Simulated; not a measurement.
# Nb3Si: LAPW beside PAW

The same cell of Nb3Si is computed with full-potential LAPW, frozen-core PAW and datasets made for this crystal, to set the results side by side.

Computed with an electronic-structure code (DFT PBE, scalar-relativistic, unless a step's input says otherwise).

### 1 The structure to begin with

The structure is cubic, space group Pm-3m (No. 221). The conventional cell has a = 4.220 Å, b = 4.220 Å, c = 4.220 Å, α = 90.00°, β = 90.00°, γ = 90.00°. Nb (site symmetry 4/mmm) is surrounded by 8 Nb at 2.98 Å and 4 Si at 2.98 Å. Around Si (site symmetry m-3m) lie 12 Nb at 2.98 Å.

Coordinates:

```cif
data_structure
_symmetry_space_group_name_H-M 'P 1'
_symmetry_Int_Tables_number 1
_cell_length_a 4.2200
_cell_length_b 4.2200
_cell_length_c 4.2200
_cell_angle_alpha 90.000
_cell_angle_beta 90.000
_cell_angle_gamma 90.000
_cell_volume 75.15
loop_
_atom_site_label
_atom_site_type_symbol
_atom_site_fract_x
_atom_site_fract_y
_atom_site_fract_z
_atom_site_occupancy
Nb1 Nb 0.00000 0.50000 0.50000 1
Nb2 Nb 0.50000 0.00000 0.50000 1
Nb3 Nb 0.50000 0.50000 0.00000 1
Si1 Si 0.00000 0.00000 0.00000 1
```

The cell comes from a crystallographic database entry that wasn't checked; take it as a given geometry, which may be far from equilibrium.

Atoms are numbered in the order of the input: Nb1, Nb2, Nb3, Si4.

### 2 Full-potential LAPW

input.yaml reads:

```yaml
crystal:
  lattice:
    - [4.22, 0.0, 0.0]
    - [0.0, 4.22, 0.0]
    - [0.0, 0.0, 4.22]
  atoms:
    - { symbol: Nb, position: [0.0, 0.5, 0.5] }
    - { symbol: Nb, position: [0.5, 0.0, 0.5] }
    - { symbol: Nb, position: [0.5, 0.5, 0.0] }
    - { symbol: Si, position: [0.0, 0.0, 0.0] }
kpoints:
  mp_grid: { grid: [9, 9, 9] }
  band_path:
    path:
      - [0.0, 0.0, 0.0]
      - [0.0, 0.5, 0.0]
      - [0.5, 0.5, 0.0]
      - [0.0, 0.0, 0.0]
      - [0.5, 0.5, 0.5]
      - [0.0, 0.5, 0.0]
      - [0.5, 0.5, 0.5]
      - [0.5, 0.5, 0.0]
    npoints: 8
scf:
  occupations: { method: fermi_dirac, width: 0.05 }
hamiltonian:
  xc: pbe
  pseudopotentials: { kind: all_electron, lapw: { basis_error: 0.0005 } }
output:
  forces: true
  stress: true
  eigenvalues: true
  fatbands: true
  populations: true
  dos: { projected: true, de: 0.2, e_range: [-14, 8] }
```

### 3 Frozen-core PAW

Edit input.yaml of step 2 so:

```diff
@@ -27,3 +27,3 @@
   xc: pbe
-  pseudopotentials: { kind: all_electron, lapw: { basis_error: 0.0005 } }
+  pseudopotentials: { kind: paw }
 output:
@@ -32,4 +32,5 @@
   eigenvalues: true
-  fatbands: true
+  efg: { contact_densities: true }
   populations: true
+  bader: true
   dos: { projected: true, de: 0.2, e_range: [-14, 8] }
```

### 4 Datasets made for this crystal

Edit input.yaml of step 3 so:

```diff
@@ -27,3 +27,3 @@
   xc: pbe
-  pseudopotentials: { kind: paw }
+  pseudopotentials: { kind: all_electron, datasets: crystal }
 output:
@@ -33,4 +33 @@
   efg: { contact_densities: true }
-  populations: true
-  bader: true
-  dos: { projected: true, de: 0.2, e_range: [-14, 8] }
```

(Steps that only read results are left out.)

What does the calculation give? Wanted: pressure; gap; Bader charges.

As calculated:

| quantity | value |
| --- | --- |
| pressure | LAPW -15.48, PAW -15.47, crystal datasets -15.48 GPa |
| gap (LAPW) | none |
| Bader charges (PAW) | Nb1 +0.37, Si4 -1.11 e |

In words: The pressure of -15.5 GPa pushes the cell to shrink, with the atoms held in place. The count of 99 electrons in bands leaves a band partly filled, so there is no gap. Within 0.3 eV of the Fermi level the largest projected share is Nb 4d (88 %). The projection holds only the free atom's occupied shells (Nb 5s, Nb 4d, Si 3s, Si 3p in this range). The field gradient at Nb1, the largest by crystal datasets, is -7.62 by PAW and -7.73 by crystal datasets (10²¹ V/m²), within 5 %. Spin–orbit coupling is left out, which moves gradients at and beside heavy atoms by some per cent and at worst by a factor of two. In pressure, PAW differs from LAPW by +0.01 GPa. The price, with the outputs that each input asks for: 52 s for LAPW against 19 s for PAW, about 2.7 to one.

Time and hardware: 3 timed runs behind this (inputs of 4 atoms) took 19 to 52 s of wall time each, on one thread (processor not recorded). The program was a development build.
